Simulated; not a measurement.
# NaLiGa2Si4O12, one structure, two calculations

Cell: a computed structure from the Materials Project (it need not be an observed phase).

Space group C2 (No. 5); a = 9.7029, b = 8.7397, c = 5.3419 Å, β = 109.24°.

| site | Wyckoff | site symmetry | x | y | z |
| --- | --- | --- | --- | --- | --- |
| Na | 2a | 2 | 0.5000 | 0.2060 | 0.0000 |
| Li | 2b | 2 | 0.5000 | 0.7773 | 0.5000 |
| Ga3 | 2b | 2 | 0.5000 | 0.4020 | 0.5000 |
| Ga4 | 2a | 2 | 0.5000 | 0.6011 | 0.0000 |
| Si5 | 4c | 1 | 0.2928 | 0.0907 | 0.4952 |
| Si7 | 4c | 1 | 0.7059 | 0.9094 | 0.0024 |
| O9 | 4c | 1 | 0.1122 | 0.0849 | 0.3899 |
| O11 | 4c | 1 | 0.8859 | 0.9222 | 0.1115 |
| O13 | 4c | 1 | 0.3551 | 0.0023 | 0.2827 |
| O15 | 4c | 1 | 0.6462 | 0.9953 | 0.2214 |
| O17 | 4c | 1 | 0.3599 | 0.2603 | 0.5545 |
| O19 | 4c | 1 | 0.6350 | 0.7417 | 0.9269 |

One atom of each set is listed; the run and its k-mesh use a cell of 20 atoms with edges of 6.53, 6.53, 5.34 Å.

First run. Computed with an electronic-structure code: DFT, PBE, plane waves and PAW, scalar-relativistic, 420 eV cutoff, Γ-centred 4×4×4 k-points, Fermi–Dirac smearing 0.02 eV.

```json
{"site": "Na", "V_zz (10²¹ V/m²)": "1.41", "η": "0.06"}
{"site": "Li", "V_zz (10²¹ V/m²)": "0.12", "η": "0.78"}
{"site": "Ga3", "V_zz (10²¹ V/m²)": "-0.98", "η": "0.51"}
{"site": "Ga4", "V_zz (10²¹ V/m²)": "-1.09", "η": "0.75"}
{"site": "Si5", "V_zz (10²¹ V/m²)": "-2.52", "η": "0.25"}
{"site": "Si7", "V_zz (10²¹ V/m²)": "-2.99", "η": "0.29"}
{"site": "O9", "V_zz (10²¹ V/m²)": "-5.89", "η": "0.70"}
{"site": "O11", "V_zz (10²¹ V/m²)": "-7.04", "η": "0.63"}
{"site": "O13", "V_zz (10²¹ V/m²)": "8.76", "η": "0.20"}
{"site": "O15", "V_zz (10²¹ V/m²)": "9.23", "η": "0.13"}
{"site": "O17", "V_zz (10²¹ V/m²)": "8.83", "η": "0.08"}
{"site": "O19", "V_zz (10²¹ V/m²)": "8.23", "η": "0.16"}
```

Second run. The same atoms and settings, except that the cutoff is 300 eV.

(1) Given the first result, estimate the second.

## Answers

(1) 

| site | V_zz | η | change of V_zz |
| --- | --- | --- | --- |
| Na | 1.43 | 0.07 | +0.02 |
| Li | 0.099 | 0.96 | -0.02 |
| Ga3 | -0.94 | 0.57 | +0.04 |
| Ga4 | -1.04 | 0.81 | +0.05 |
| Si5 | -2.53 | 0.25 | -0.01 |
| Si7 | -3.01 | 0.30 | -0.02 |
| O9 | -5.62 | 0.69 | +0.27 |
| O11 | -6.71 | 0.62 | +0.33 |
| O13 | 8.33 | 0.20 | -0.43 |
| O15 | 8.78 | 0.13 | -0.45 |
| O17 | 8.46 | 0.08 | -0.37 |
| O19 | 7.88 | 0.17 | -0.35 |

The largest change of V_zz is on O15, from 9.23 to 8.78. In per cent, |V_zz| changes by +1 on Na, -5 to -4 on Ga, 0 to +1 on Si, -5 to -4 on O (all sites that start above 0.5).

With these PAW files V_zz is typically within 2 to 3 % of all-electron values, but misses above 10 % occur on Li.

Time and hardware: of two timed runs behind this (inputs of 20 atoms), the shorter took 50 s of wall time and the longer 73 s, on one thread of Arm Neoverse V1. Launch command: `dft run input.yaml --threads 1 --pin off --max-ram 2560MiB --backend cpu --events-out ev --progress --plain --runs-dir out`. The hosts were shared, so the times are rough. The program was a development build.
